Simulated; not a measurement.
input.yaml

```yaml
crystal:
  lattice:
    - [3.2291673322, 0.0, 0.0]
    - [-1.6145836661, 2.7965409427, 0.0]
    - [0.0, 0.0, 4.7741074501]
  atoms:
    - { symbol: Al, position: [0.0, 0.0, 1.0187887829] }
    - { symbol: Ga, position: [0.66666667, 0.33333333, 0.4877316044] }
    - { symbol: "N", position: [0.66666667, 0.33333333, 0.1026947687] }
    - { symbol: "N", position: [0.0, 0.0, 0.627184854] }
basis:
  ecutwfc: 420
kpoints:
  mp_grid: { grid: [12, 12, 6] }
hamiltonian:
  xc: pbesol
scf:
  occupations: { method: gaussian, width: 0.02 }
output:
  forces: true
  stress: true
  eigenvalues: true
  populations: true
```

Run as
```bash
dft run input.yaml --threads 1 --pin off --max-ram 1331MiB --backend cpu --events-out ev --progress --plain --runs-dir out
```

Computed with an electronic-structure code, DFT PBEsol, scalar-relativistic, plane waves, PAW.

Abridged output (iterations and final results):

```
SCF iter   1: F=—  HF=-5028.424309 eV  |F-HF|=—  |Δ(HF+E_count)|=         —  Δρ=1.16e-2  dr2=5.84e-2  ethr=1.77e-3  ⟨swp⟩=6.0  Hψ=8787  notcnv=0
SCF iter   2: F=—  HF=-5028.408086 eV  |F-HF|=—  |Δ(HF+E_count)|=   1.62e-2  Δρ=2.09e-3  dr2=1.90e-3  ethr=2.24e-4  ⟨swp⟩=2.5  Hψ=3274  notcnv=0
SCF iter   3: F=—  HF=-5028.407608 eV  |F-HF|=—  |Δ(HF+E_count)|=   4.78e-4  Δρ=6.54e-4  dr2=8.61e-5  ethr=7.32e-6  ⟨swp⟩=2.0  Hψ=2694  notcnv=0
SCF iter   4: F=—  HF=-5028.407426 eV  |F-HF|=—  |Δ(HF+E_count)|=   1.82e-4  Δρ=1.33e-4  dr2=8.55e-6  ethr=3.31e-7  ⟨swp⟩=2.1  Hψ=2906  notcnv=0
SCF iter   5: F=—  HF=-5028.407422 eV  |F-HF|=—  |Δ(HF+E_count)|=   3.82e-6  Δρ=3.58e-5  dr2=3.07e-7  ethr=3.29e-8  ⟨swp⟩=2.0  Hψ=2981  notcnv=0
SCF iter   6: F=-5028.407422 eV  HF=-5028.407422 eV  |F-HF|=6.53e-8  |Δ(HF+E_count)|=   2.18e-8  Δρ=8.27e-6  dr2=3.88e-8  ethr=3.85e-10  ⟨swp⟩=5.0  Hψ=7869  notcnv=0
SCF 1 converged in 6 iterations: F = -5028.407422 eV  dr2 = 3.88e-8
SCF converged after 6 iterations
Free energy (F): -5028.407422 eV
Harris-Foulkes:  -5028.407422 eV  (|F-HF|=6.53e-8)
Internal energy: -5028.407422 eV  (E = F + TS)
E sigma→0 (E₀):  -5028.407422 eV
Fermi energy:    10.184286 eV
--- Per-component energies (eV) ---
  E_band       = 4.384217
  E_kinetic    = 406.537704
  E_local      = -2503.389578  (includes V_loc(G=0)·N_el)
  E_nonlocal   = 531.294613
  E_hartree    = 1136.026662
  E_xc         = -228.841230
  E_vxc        = -241.932577  (∫ρ·V_xc dr)
  E_paw        = -2653.586995  (= ΣΔE_a)
  E_vpaw       = -460.171400  (= ΣTr[D̂ρ^β])
  E_aug_tail   = 0.000110  (compensation charges beyond the density's cutoff)
  E_ewald      = -1717.387022
  E_core_change = 0.938314  (= ΣΔE_core)
  E_smearing   =  0.000000  (= −TS)
--- Forces (eV/Å), atoms counted from 1 ---
  atom   1  Al     0.00000000     0.00000000    -1.20126184
  atom   2  Ga     0.00000000     0.00000000     2.80941277
  atom   3  N      0.00000000     0.00000000    -0.56308889
  atom   4  N      0.00000000     0.00000000    -1.04512535
--- Stress (GPa, compression-positive) ---
       -6.590473       0.000000       0.000000
        0.000000      -6.590473       0.000000
        0.000000       0.000000      22.767724
  P = ⅓ Tr σ = 3.1956 GPa (31.956 kbar)
--- Band table (eV; the first three rows and the last of 100) ---
  k-point 0: bands = ["-7.2321", "-5.6607", "-4.4409", "-4.4409", "-4.2403", "-4.2403", "-3.0905", "2.1026", "6.7871", "6.7871", "8.7156", "8.7156", "8.8364", "11.5322", "13.2399", "18.3033", "18.3033"]
  k-point 1: bands = ["-7.1241", "-5.7027", "-4.4410", "-4.4410", "-4.2412", "-4.2412", "-3.3743", "2.5972", "6.8372", "6.8372", "8.1880", "8.6600", "8.6600", "12.0840", "13.3614", "18.2504", "18.2504"]
  k-point 2: bands = ["-6.8405", "-5.8503", "-4.4413", "-4.4413", "-4.2430", "-4.2430", "-3.8734", "3.7371", "6.9405", "6.9479", "6.9479", "8.5373", "8.5373", "12.9946", "13.6189", "18.2527", "18.2527"]
  k-point 99: bands = ["-5.6596", "-5.5704", "-4.3881", "-4.3254", "-4.2396", "-3.6189", "-2.6000", "2.4903", "3.1119", "4.1010", "4.8760", "7.7305", "7.8707", "15.4696", "15.6120", "16.1079", "16.5998"]
--- Löwdin populations: 4 sites ---
  site symbol q [e]
     0     Al      1.8666
     1     Ga     12.2939
     2      N      5.9345
     3      N      5.7978
  spilling = 0.004123 (of n_electrons = 26.000000)
```

Self-consistency was reached.

Cost: the PBEsol single point behind this (4 atoms in its input) took 15 s on one thread (processor not recorded). The program was a development build.
